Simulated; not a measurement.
# ZrRh: a single-point run

Aim: a sound single-point run of ZrRh. The structure is shown as the input types it.

Method: DFT, PBE, all-electron LAPW, scalar-relativistic.

## Step 1: The starting structure

It takes space group P4/mmm (No. 123, tetragonal). Conventional cell: a = 3.247 Å, b = 3.247 Å, c = 3.394 Å, α = 90.00°, β = 90.00°, γ = 90.00°. Zr (site symmetry 4/mmm) has 8 Rh at 2.85 Å and 6 Zr at 3.25 to 3.39 Å as nearest neighbours. Around Rh (site symmetry 4/mmm) lie 8 Zr at 2.85 Å and 6 Rh at 3.25 to 3.39 Å.

As a file:

```cif
data_structure
_symmetry_space_group_name_H-M 'P4/mmm'
_symmetry_Int_Tables_number 123
_cell_length_a 3.2467
_cell_length_b 3.2467
_cell_length_c 3.3939
_cell_angle_alpha 90.000
_cell_angle_beta 90.000
_cell_angle_gamma 90.000
_cell_volume 35.77
loop_
_atom_site_label
_atom_site_type_symbol
_atom_site_symmetry_multiplicity
_atom_site_Wyckoff_symbol
_atom_site_fract_x
_atom_site_fract_y
_atom_site_fract_z
_atom_site_occupancy
Zr1 Zr 1 d 0.50000 0.50000 0.50000 1
Rh1 Rh 1 a 0.00000 0.00000 0.00000 1
```

## Step 2: Input and run

input.yaml reads:

```yaml
crystal:
  lattice:
    - [3.2466599717, 0.0, 0.0]
    - [0.0, 3.2466599717, 0.0]
    - [0.0, 0.0, 3.39385]
  atoms:
    - { symbol: Zr, position: [0.5, 0.5, 0.5] }
    - { symbol: Rh, position: [0.0, 0.0, 0.0] }
kpoints:
  mp_grid: { grid: [11, 11, 11] }
scf:
  occupations: { method: fermi_dirac, width: 0.05 }
  convergence: { dr2_threshold: 1.0e-16 }
  max_iter: 60
hamiltonian:
  xc: pbe
  pseudopotentials: { kind: all_electron, lapw: { basis_error: 0.001 } }
output:
  forces: true
  stress: true
  eigenvalues: true
```

Command:

```bash
$ dft run input.yaml --threads 1 --pin off --max-ram 2048MiB --backend cpu --events-out ev --progress --plain --runs-dir out
```

Q: Will this input give a usable result? If not, why, and what should change?

This run ends as converged. Convergence says nothing about whether the input makes sense.

Look at the input: scf.convergence.dr2_threshold is 1.0e-16. What could go wrong: threshold needlessly tight. Once met, so tight a threshold does no harm; it costs cycles.

To check: delete scf.convergence.dr2_threshold (the default then holds).

Run times: of two timed runs behind this (inputs of 2 atoms), the shorter needed 41 s of wall time and the longer 63 s, on one thread of Arm Neoverse V1. The hosts were shared, and the program was a development build.
